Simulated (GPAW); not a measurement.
ZrC:

```
Zr C
1.0
     0.00000    2.36500    2.36500
     2.36500    0.00000    2.36500
     2.36500    2.36500    0.00000
Zr C
1 1
Direct
  0.50000 0.50000 0.50000
  0.00000 0.00000 0.00000
```

```yaml
Program: GPAW 26.7.0
Task: relaxation of cell and atoms
Functional: PBEsol
Potentials_or_basis: PAW data sets generated in the run's folder for this functional
Cutoff: 800 eV
Basis: pw
k_mesh: 10 × 10 × 10
Occupations: fermi-dirac, width 0.05 eV
Spin: no spin polarisation
```

At the start: pressure -9.3 GPa; volume 13.23 Å³/atom.

How do energy, volume and symmetry change on relaxing?

Over 3 steps the energy falls by 16.1 meV/atom and the volume is 12.66 Å³/atom (-4.3 %); space group Fm-3m (No. 225, to 0.05 Å).

The path:
| step | energy change (eV) | largest force (eV/Å) | pressure (GPa) | volume (Å³) |
| --- | --- | --- | --- | --- |
| 1 | 0.0000 | 0.0000 | -9.31 | 26.46 |
| 2 | -0.0202 | 0.0000 | -5.93 | 26.02 |
| 3 | -0.0321 | 0.0000 | 0.28 | 25.31 |

Final structure:
```cif
data_structure
_symmetry_space_group_name_H-M 'P 1'
_symmetry_Int_Tables_number 1
_cell_length_a 3.2958
_cell_length_b 3.2958
_cell_length_c 3.2958
_cell_angle_alpha 60.000
_cell_angle_beta 60.000
_cell_angle_gamma 60.000
_cell_volume 25.31
loop_
_atom_site_label
_atom_site_type_symbol
_atom_site_fract_x
_atom_site_fract_y
_atom_site_fract_z
_atom_site_occupancy
Zr1 Zr 0.50000 0.50000 0.50000 1
C1 C 0.00000 0.00000 0.00000 1
```

Caveat: the real-space grid changes only in steps as the cell moves.

The PBEsol cell relaxation behind this (2 atoms in its input) took 49 s of wall time on one thread of AMD EPYC 7R13 (Zen 3). The host was shared, so the time is rough.
